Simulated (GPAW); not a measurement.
Write an ASE script for GPAW 26.7.0 that does the following.

* Task: single point
* Functional: PBEsol
* Potentials or basis: PAW data sets generated in the run's folder for this functional
* Cutoff: 800 eV
* Basis: pw
* k mesh: 10 × 10 × 5
* Occupations: fermi-dirac, width 0.05 eV
* Spin: no spin polarisation
* Maxiter: 150

Crystal: CuO (Tenorite).

```
Cu O
1.0
     2.34185   -1.71130    0.00000
     2.34185    1.71130    0.00000
    -0.85003    0.00000    5.05787
Cu O
2 2
Cartesian
  0.7459 -0.8557 2.5289
  1.1709 0.8557 0.0000
  1.7043 0.2793 3.7934
  2.1293 -0.2793 1.2645
```

These files were run (other wordings do the same):

run.py

```python
from ase import Atoms
from ase.dft.bandgap import bandgap
from ase.io import write
from ase.units import Bohr, GPa
from gpaw import GPAW, PW, setup_paths
from gpaw.elf import elf_from_dft_calculation

setup_paths.insert(0, '.')

atoms = Atoms(['Cu', 'Cu', 'O', 'O'],
              cell=[[2.34185, -1.7113, 0.0],
                    [2.34185, 1.7113, 0.0],
                    [-0.8500274268, 0.0, 5.0578693947]],
              scaled_positions=[[0.5, 0.0, 0.5],
                                [0.0, 0.5, 0.0],
                                [0.4184, 0.5816, 0.75],
                                [0.5816, 0.4184, 0.25]],
              pbc=True)

calc = GPAW(mode=PW(800),
            xc='PBEsol',
            kpts={'size': (10, 10, 5), 'gamma': True},
            occupations={'name': 'fermi-dirac', 'width': 0.05},
            nbands=33,
            convergence={'density': 1e-05, 'energy': 1e-05},
            maxiter=150,
            txt='gpaw.txt')
atoms.calc = calc
energy = atoms.get_potential_energy()
forces = atoms.get_forces()
stress = atoms.get_stress()
calc.write('gs.gpw')
write('result.traj', atoms)
print(f'Energy: {energy:.6f} eV')
print('Forces (eV/A):')
print(forces.round(4))
print('Stress (GPa):', (stress / GPa).round(3))
print('Fermi level:', round(calc.get_fermi_level(), 4), 'eV')
print(f'Gap: {bandgap(calc)[0]:.4f} eV, direct: {bandgap(calc, direct=True)[0]:.4f} eV')

# fields on the real-space grid
write('density.cube', atoms, data=calc.get_pseudo_density() * Bohr**3)
write('potential.cube', atoms, data=calc.get_electrostatic_potential())
write('elf.cube', atoms, data=elf_from_dft_calculation(calc).data)
```

Potentials or basis: PAW data sets generated in the run's folder for this functional, pw.

Run with:

```bash
$ gpaw-setup -f PBEsol Cu O
$ OMP_NUM_THREADS=1 python run.py
```

It gave:

```
Pressure               : -0.1 GPa
Largest force          : 0.265 eV/Å
Band gap on the k mesh : none (metal or under the smearing width)
```

Caveat: with this Cu data set, volumes or pressures lay over 1.5 % or 2 GPa off other programs in two to four cells of ten; the run has no spin polarisation; semilocal functionals often make such compounds metallic where correlation or magnetic order opens a gap, which also shifts bond lengths.

It took 5.5 min on 1 thread of Intel(R) Xeon(R) Platinum 8259CL CPU @ 2.50GHz (Skylake/Cascade Lake), on a shared host, peak memory 0.56 GiB.
